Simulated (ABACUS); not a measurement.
# SiO2 (I-42d) in ABACUS: single point with r2SCAN

Aim: the single point of SiO2 with r2SCAN.

Program: ABACUS 3.10.1. These are calculated values, not measurements. Logs are shortened: lines on timing, memory, paths and dates and some standing lists are left out, and cuts for length are marked.

## (1) The crystal as given

It takes space group I-42d (No. 122, tetragonal). The conventional cell has a = 4.955 Å, b = 4.955 Å, c = 7.311 Å, α = 90.00°, β = 90.00°, γ = 90.00°. Around Si (site symmetry -4) lie 4 O at 1.61 Å. Around O (site symmetry 2) lie 2 Si at 1.61 Å.

The cell comes from a database or a generator and needn't be the stable form of this composition.

## (2) Single point, r2SCAN

run_abacus.py reads:

```python
"""ABACUS run from a structure file: ASE reads it, the script writes STRU, KPT and INPUT."""
import re
import subprocess
from ase.io import read
from ase.units import Bohr

atoms = read("SiO2.cif")
atoms = atoms[(-atoms.numbers).argsort(kind="stable")]  # ABACUS lists atoms element by element
pseudo = {'Si': 'Si_ONCV_PBE-1.2.upf', 'O': 'O_ONCV_PBE-1.2.upf'}
orbital = {}
magmoms = None
kmesh = [5, 5, 5]
params = {
    'suffix': 'SiO2',
    'calculation': 'scf',
    'basis_type': 'pw',
    'pseudo_dir': './',
    'symmetry': 1,
    'dft_functional': 'MGGA_X_R2SCAN+MGGA_C_R2SCAN',
    'ecutwfc': 97,
    'pseudo_rcut': 7,
    'nspin': 1,
    'nbands': 26,
    'ks_solver': 'dav',
    'smearing_method': 'fd',
    'smearing_sigma': 0.00367493,
    'scf_thr': 1e-08,
    'scf_nmax': 100,
    'mixing_type': 'broyden',
    'mixing_beta': 0.7,
    'cal_force': 1,
    'cal_stress': 1,
    'mixing_tau': 1,
    'out_chg': 1,
    'kpar': 4,
}

symbols = atoms.get_chemical_symbols()
elements = list(dict.fromkeys(symbols))
lines = ["ATOMIC_SPECIES"] + [f"{e} {atoms.get_masses()[symbols.index(e)]:.4f} {pseudo[e]}" for e in elements]
if orbital:
    lines += ["", "NUMERICAL_ORBITAL"] + [orbital[e] for e in elements]
lines += ["", "LATTICE_CONSTANT", f"{1 / Bohr:.10f}", "", "LATTICE_VECTORS"]
lines += [" ".join(f"{x:.10f}" for x in v) for v in atoms.cell]
lines += ["", "ATOMIC_POSITIONS", "Direct"]
for e in elements:
    lines += ["", e, "0.0", str(symbols.count(e))]
    for i, p in enumerate(atoms.get_scaled_positions(wrap=False)):
        if symbols[i] == e:
            mag = "" if magmoms is None else " mag " + " ".join(str(x) for x in (magmoms[i] if isinstance(magmoms[i], list) else [magmoms[i]]))
            lines.append(" ".join(f"{x:.10f}" for x in p) + " 1 1 1" + mag)
open("STRU", "w").write("\n".join(lines) + "\n")
open("KPT", "w").write("K_POINTS\n0\nGamma\n%d %d %d 0 0 0\n" % tuple(kmesh))
open("INPUT", "w").write("INPUT_PARAMETERS\n" + "".join(f"{k:<20s}{v}\n" for k, v in params.items()))

done = subprocess.run(['mpirun', '-np', '4', 'abacus'])
if done.returncode:
    raise SystemExit(done.returncode)
log = open("OUT.SiO2/running_scf.log").read()
print("final energy (eV):", re.findall(r"FINAL_ETOT_IS (\S+)", log))
```

SiO2.cif reads:

```cif
data_SiO2
_cell_length_a 5.06338506
_cell_length_b 5.06338506
_cell_length_c 5.06338506
_cell_angle_alpha 121.41664283
_cell_angle_beta 121.41664283
_cell_angle_gamma 87.56333061
_space_group_name_H-M_alt 'P1'
_space_group_name_Hall 'P 1'
_space_group_IT_number 1
loop_
_space_group_symop_operation_xyz
'x,y,z'
loop_
_atom_site_label
_atom_site_type_symbol
_atom_site_symmetry_multiplicity
_atom_site_Wyckoff_symbol
_atom_site_fract_x
_atom_site_fract_y
_atom_site_fract_z
_atom_site_occupancy
Si1 Si 1 a 0.7500000000 0.2500000000 0.5000000000 1
Si2 Si 1 a 0.0000000000 0.0000000000 0.0000000000 1
O1 O 1 a 0.8750000000 0.0282138700 0.6532138700 1
O2 O 1 a 0.7782138700 0.1250000000 0.1532138700 1
O3 O 1 a 0.9717861300 0.6250000000 0.8467861300 1
O4 O 1 a 0.3750000000 0.2217861300 0.3467861300 1
```

Potentials or basis: SG15 ONCV 1.2 PBE, plane waves.

The run is started by

```sh
OMP_NUM_THREADS=1 python run_abacus.py > log
```

running log:

```text
ABACUS v3.10.1

               Atomic-orbital Based Ab-initio Computation at UStc

 ------------------------------------------------------------------------------------

 READING GENERAL INFORMATION
                           global_out_dir = OUT.SiO2/
                           global_in_card = INPUT
                               pseudo_dir = ./
[... 8 lines left out ...]

 READING ATOM TYPE 1
                               atom label = Si
                      L=0, number of zeta = 1
                      L=1, number of zeta = 1
                      L=2, number of zeta = 1
             number of atom for this type = 2

 READING ATOM TYPE 2
                               atom label = O
                      L=0, number of zeta = 1
                      L=1, number of zeta = 1
                      L=2, number of zeta = 1
             number of atom for this type = 4

                        TOTAL ATOM NUMBER = 6
DIRECT COORDINATES
    atom                   x                   y                   z     mag                  vx                  vy                  vz
taud_Si1            0.7500000000        0.2500000000        0.5000000000  0.0000        0.0000000000        0.0000000000        0.0000000000
taud_Si2            0.0000000000        0.0000000000        0.0000000000  0.0000        0.0000000000        0.0000000000        0.0000000000
taud_O1            0.8750000000        0.0282138700        0.6532138700  0.0000        0.0000000000        0.0000000000        0.0000000000
taud_O2            0.7782138700        0.1250000000        0.1532138700  0.0000        0.0000000000        0.0000000000        0.0000000000
taud_O3            0.9717861300        0.6250000000        0.8467861300  0.0000        0.0000000000        0.0000000000        0.0000000000
taud_O4            0.3750000000        0.2217861300        0.3467861300  0.0000        0.0000000000        0.0000000000        0.0000000000

                          Volume (Bohr^3) = 605.588
                             Volume (A^3) = 89.7388

 Lattice vectors: (Cartesian coordinate: in unit of a_0)
             +5.06339                  +0                  +0
             +0.21527            +5.05881                  +0
             -2.63933             -2.5294            +3.50342
 Reciprocal vectors: (Cartesian coordinate: in unit of 2 pi/a_0)
            +0.197496         -0.00840417           +0.142718
                   -0           +0.197675           +0.142718
                   +0                  -0           +0.285436
 The esolver type has been set to : ksdft_pw

                PAO radial cut off (Bohr) = 7

 Read in pseudopotential file is Si_ONCV_PBE-1.2.upf
                     pseudopotential type = NC
          exchange-correlation functional = PBE
                 nonlocal core correction = 0
                        valence electrons = 4
                                     lmax = 1
                           number of zeta = 0
                     number of projectors = 4
                           L of projector = 0
                           L of projector = 0
                           L of projector = 1
                           L of projector = 1
 XC functional updated to : MGGA_X_R2SCAN+MGGA_C_R2SCAN
[... 165 lines left out ...]
 Si non-local projectors:
 projector 1 L=0
 projector 2 L=0
 projector 3 L=1
 projector 4 L=1
 O non-local projectors:
 projector 1 L=0
 projector 2 L=0
 projector 3 L=1
 projector 4 L=1
      TOTAL NUMBER OF NONLOCAL PROJECTORS = 48

 Init Non-Local PseudoPotential table :
 Init Non-Local-Pseudopotential done.

                                     npwx = 9770

 -------------------------------------------
 SELF-CONSISTENT
 -------------------------------------------
                                 init_chg = atomic

 PW ALGORITHM --------------- ION=   1  ELEC=   1--------------------------------

 Density error is 1.31400199981
                          Error Threshold = 0.01
----------------------------------------------------------
     Energy           Rydberg                 eV
----------------------------------------------------------
 E_KohnSham     -143.8119857234      -1956.6624465329
 E_Harris       -132.1767187393      -1798.3565177973
 E_Fermi        0.0203227518         0.2765052242
----------------------------------------------------------
[... 63 lines left out ...]
 Density error is 8.16954967116e-09
                          Error Threshold = 4.50558923852e-10
----------------------------------------------------------
     Energy           Rydberg                 eV
----------------------------------------------------------
 E_KohnSham     -144.2450423687      -1962.5544844654
 E_KS(sigma->0) -144.2450423687      -1962.5544844654
 E_Harris       -144.2442872359      -1962.5442103573
 E_band         -15.7390117291       -214.1402404046
 E_one_elec     -97.2439958010       -1323.0724391820
 E_Hartree      63.8336249756        868.5010236637
 E_xc           -33.9545687983       -461.9756087900
 E_Ewald        -76.8801027450       -1046.0074601570
 E_entropy(-TS) 0.0000000000         0.0000000000
 E_descf        0.0000000000         0.0000000000
 E_exx          0.0000000000         0.0000000000
 E_Fermi        0.1901544186         2.5871835928
----------------------------------------------------------

 charge density convergence is achieved
 final etot is -1962.5544845 eV
 EFERMI = 2.5871835928 eV

 STATE ENERGY(eV) AND OCCUPATIONS    NSPIN == 1
 1/5 kpoint (Cartesian) = 0.0000 0.0000 0.0000 (9697 pws)
       1       -20.0220      0.0160000
       2       -17.9869      0.0160000
       3       -17.9869      0.0160000
       4       -17.9294      0.0160000
       5       -9.04456      0.0160000
       6       -5.26386      0.0160000
[... 130 lines left out ...]
      25        14.9705        0.00000
      26        15.2032        0.00000

------------------------------------------------------------------------------------------
 TOTAL-FORCE (eV/Angstrom)
------------------------------------------------------------------------------------------
                       Si1         0.0000000000         0.0000000000         0.0000000000
                       Si2         0.0000000000         0.0000000000         0.0000000000
                        O1         0.0812144856        -0.0847439498        -0.1173768703
                        O2        -0.0812144856         0.0847439497        -0.1173768703
                        O3         0.0812144856        -0.0847439497         0.1173768703
                        O4        -0.0812144856         0.0847439498         0.1173768703
------------------------------------------------------------------------------------------

----------------------------------------------------------------
 TOTAL-STRESS (KBAR)
----------------------------------------------------------------
        12.3140759391        -0.8778526815        -0.0000000007
        -0.8778526815        12.3887874546        -0.0000000007
        -0.0000000007        -0.0000000007        13.2300788272
----------------------------------------------------------------
 TOTAL-PRESSURE: 12.644314 KBAR

 --------------------------------------------
 !FINAL_ETOT_IS -1962.5544844653550172 eV
 --------------------------------------------
```

Run time: 68 s. Hardware: 4 MPI ranks of Intel Xeon 6975P-C (Granite Rapids), shared host; peak memory 0.8 GiB.

Results:

| Item | Value |
| --- | --- |
| Free energy | -1962.5545 eV |
| Pressure | 1.3 GPa |
| Largest force | 0.166 eV/Å |
| Band gap on the k mesh | 6.49 eV, direct |

Forces in eV/Å, atoms in the order of the input:
```
Si   0.000  0.000  0.000
Si   0.000  0.000  0.000
O    0.081 -0.085 -0.117
O   -0.081  0.085 -0.117
O    0.081 -0.085  0.117
O   -0.081  0.085  0.117
```

Caveat: the potentials were made for another functional, which shifts forces and pressure. r2SCAN opens gaps a little over a GGA but as a rule still falls short of measured ones.
